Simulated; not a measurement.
SiI$_{3}$: energy from the work of forces and stress

```xyz
8
Lattice="3.5718 2.0622 7.4043 -3.5718 2.0622 7.4043 0.0000 -4.1244 7.4043" Properties=species:S:1:pos:R:3 pbc="T T T"
Si    0.0000    0.0000   21.0464
Si    0.0000    0.0000    1.1666
I    -2.3854   -0.0807   12.9032
I     1.1228    2.1062   12.9032
I     1.2626   -2.0255   12.9032
I     2.3854    0.0807    9.3098
I    -1.1228   -2.1062    9.3098
I    -1.2626    2.0255    9.3098
```

These are results of an electronic-structure code, DFT PBE, scalar-relativistic, plane waves, PAW, not measurements.

Plane waves to 420 eV, a k mesh through Γ of 6×6×6 on the computed 8-atom cell and Gaussian smearing (0.02 eV); no spin polarisation.

At the start the stress (GPa, compression positive, xx yy zz yz xz xy) is 2.21 2.21 1.43 0.00 0.00 0.00 and the forces (eV/Å) are Si1 (0.00, 0.00, 0.17); Si2 (0.00, 0.00, -0.17); I3 (0.19, 0.30, -0.10); I4 (0.17, -0.31, -0.10); I5 (-0.35, 0.01, -0.10); I6 (-0.19, -0.30, 0.10); I7 (-0.17, 0.31, 0.10); I8 (0.35, -0.01, 0.10). Each variant moves atoms by u and then strains the cell by ε, so an atom ends at (r + u)(1 + ε); shears are tensor components, each standing twice in ε. The starting volume is 327.23 Å³.

Variant 1: strain (xx yy zz yz xz xy, %) -2.46 -2.46 -0.95 0.00 0.00 0.00, moves (Å) Si1 (0.000, 0.000, 0.039); Si2 (0.000, 0.000, -0.039); I3 (-0.020, 0.001, 0.062); I4 (0.011, 0.017, 0.062); I5 (0.010, -0.018, 0.062); I6 (0.020, -0.001, -0.062); I7 (-0.011, -0.017, -0.062); I8 (-0.010, 0.018, -0.062). There the stress is 6.34 6.34 3.88 0.00 0.00 0.00 GPa and the forces (eV/Å) are Si1 (0.00, 0.00, -0.09); Si2 (0.00, 0.00, 0.09); I3 (0.71, 1.19, -0.48); I4 (0.68, -1.20, -0.48); I5 (-1.38, 0.02, -0.48); I6 (-0.71, -1.19, 0.48); I7 (-0.68, 1.20, 0.48); I8 (1.38, -0.02, 0.48).

Variant 2: strain (xx yy zz yz xz xy, %) 2.40 2.40 3.90 0.00 0.00 0.00, moves (Å) Si1 (0.000, 0.000, 0.101); Si2 (0.000, 0.000, -0.101); I3 (-0.079, -0.027, 0.054); I4 (0.016, 0.082, 0.054); I5 (0.063, -0.055, 0.054); I6 (0.079, 0.027, -0.054); I7 (-0.016, -0.082, -0.054); I8 (-0.063, 0.055, -0.054). There the stress is 1.21 1.21 2.14 0.00 0.00 0.00 GPa and the forces (eV/Å) are Si1 (0.00, 0.00, -1.68); Si2 (0.00, 0.00, 1.68); I3 (0.14, 0.20, -0.01); I4 (0.11, -0.22, -0.01); I5 (-0.24, 0.02, -0.01); I6 (-0.14, -0.20, 0.01); I7 (-0.11, 0.22, 0.01); I8 (0.24, -0.02, 0.01).

Variant 3: strain (xx yy zz yz xz xy, %) -2.82 -2.82 -1.32 0.00 0.00 0.00, moves (Å) Si1 (0.000, 0.000, -0.097); Si2 (0.000, 0.000, 0.097); I3 (-0.154, -0.028, -0.048); I4 (0.053, 0.147, -0.048); I5 (0.101, -0.120, -0.048); I6 (0.154, 0.028, 0.048); I7 (-0.053, -0.147, 0.048); I8 (-0.101, 0.120, 0.048). There the stress is 12.88 12.88 2.58 0.00 0.00 0.00 GPa and the forces (eV/Å) are Si1 (0.00, 0.00, 3.91); Si2 (0.00, 0.00, -3.91); I3 (1.68, 2.95, -0.88); I4 (1.71, -2.93, -0.88); I5 (-3.40, -0.02, -0.88); I6 (-1.68, -2.95, 0.88); I7 (-1.71, 2.93, 0.88); I8 (3.40, 0.02, 0.88).

Variant 4: strain (xx yy zz yz xz xy, %) 6.77 6.77 -2.23 0.00 0.00 0.00, moves (Å) Si1 (0.000, 0.000, 0.096); Si2 (0.000, 0.000, -0.096); I3 (0.083, 0.056, 0.017); I4 (0.007, -0.099, 0.017); I5 (-0.090, 0.044, 0.017); I6 (-0.083, -0.056, -0.017); I7 (-0.007, 0.099, -0.017); I8 (0.090, -0.044, -0.017). There the stress is -4.93 -4.93 3.23 0.00 0.00 0.00 GPa and the forces (eV/Å) are Si1 (0.00, 0.00, -5.20); Si2 (0.00, 0.00, 5.20); I3 (-0.80, -1.32, 0.42); I4 (-0.75, 1.36, 0.42); I5 (1.55, -0.03, 0.42); I6 (0.80, 1.32, -0.42); I7 (0.75, -1.36, -0.42); I8 (-1.55, 0.03, -0.42).

Problem. Estimate each change of free energy from forces and stresses by the trapezoid rule along the path (r + tu)(1 + tε), t from 0 to 1, and compare with the computed change.

Solution. The derivative of the energy along the path is −F·u(1 + tε) for the atoms and −V σ(1 + tε)⁻¹ : ε for the cell, with F, σ and V taken at t (σ positive in compression; 1 eV/Å³ = 160.2 GPa). Averaging t = 0 and t = 1 gives, in meV per atom:
| variant | work on atoms | work on cell | sum | computed |
| --- | --- | --- | --- | --- |
| 1 | 19.5 | 58.5 | 78.0 | 76.0 |
| 2 | 36.8 | -39.8 | -3.0 | -3.7 |
| 3 | 169.9 | 111.4 | 281.3 | 266.7 |
| 4 | 101.3 | 65.3 | 166.6 | 194.4 |

The rule is exact for a quadratic energy surface and overshoots a term ct³ by c/2, so the difference between the last two columns measures the net anharmonic part along the path (terms of opposite sign can cancel, and the finite basis adds a little): 3 to 21 % here.

 Each cell of SiI3 holds molecules, and where no dispersion correction was added their binding is poorly described.

Cost: 5 timed runs behind this (PBE single point; inputs of 8 atoms) took 45 to 93 s of wall time each (median 61 s), on one thread (processor not recorded). Launch command: `dft run input.yaml --threads 1 --pin off --max-ram 2560MiB --backend cpu --events-out ev --progress --plain --runs-dir out`. The program was a development build.
